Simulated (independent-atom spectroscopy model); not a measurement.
# BaEu₂NiO₅: electron mean free paths

Material: BaEu₂NiO₅, density 7.518 g/cm³ (from a cell in the Crystallography Open Database). Calculated: TPP-2M for λ, Dirac partial waves of free atoms for elastic scattering, and the effective attenuation length L = λ(1 − 0.738 ω), ω being the single-scattering albedo. The TPP-2M gap parameter is set to 0, which shortens the paths if the solid is an insulator. Both formulas are extrapolated above 2 keV.

TPP-2M valence count per formula unit: 58; free-electron plasmon energy 25.0 eV.

```
energy (eV)  inelastic λ (nm)  elastic (nm)  transport (nm)  albedo  attenuation length (nm)
        200             0.604         0.362            1.29   0.320                    0.462
        300             0.755         0.446            1.64   0.316                    0.579
        500              1.05         0.581            2.44   0.301                    0.815
       1000              1.72         0.848            4.94   0.259                     1.39
       2880              3.93          1.59            18.8   0.173                     3.43
       3000              4.07          1.63            19.8   0.170                     3.56
       5000              6.18          2.24            40.7   0.132                     5.58
       5250              6.43          2.31            43.8   0.128                     5.82
```
